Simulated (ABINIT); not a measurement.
The system is NiRh.

```xyz
2
Lattice="1.3141 0.7587 4.1117 -1.3141 0.7587 4.1117 0.0000 -1.5174 4.1117" Properties=species:S:1:pos:R:3 pbc="T T T"
Rh    0.0000    0.0000    6.1676
Ni    0.0000    0.0000    0.0000
```

The cell comes from a database or a generator and needn't be the stable form of this composition.

Base run:

| Property | Result |
| --- | --- |
| Program | ABINIT 10.8.3 (patched build) |
| Functional | PBEsol |
| Potentials or basis | PseudoDojo NC SR PBEsol v0.4 stringent |
| Cutoff | 1415 eV |
| k mesh | 9 × 9 × 9 |
| Occupations | fermi-dirac, width 0.05 eV |
| Spin | collinear spin, ferromagnetic start |
| Starting moments | [0.6, 1.0] μB |

Its results: band gap on the k mesh none (metal or under the smearing width); pressure -3.3 GPa; net moment 0.00 μB per cell.

The run is repeated on the same cell with these changes: k mesh from 9 × 9 × 9 to 12 × 12 × 12; occupations from fermi-dirac, width 0.05 eV to fermi-dirac, width 0.2 eV. What comes out?

Band gap on the k mesh none (metal or under the smearing width); pressure -1.4 GPa; net moment 0.00 μB per cell.

Caveats: small starting moments can end in a higher magnetic state in this program.

Time and hardware: of two timed runs behind this (inputs of 2 atoms), the shorter took 5.9 min of wall time and the longer 22 min, on 4 MPI ranks of Intel Xeon Platinum 8559C (Emerald Rapids). For example: PBEsol single point, 5.9 min. The hosts were shared with other jobs.
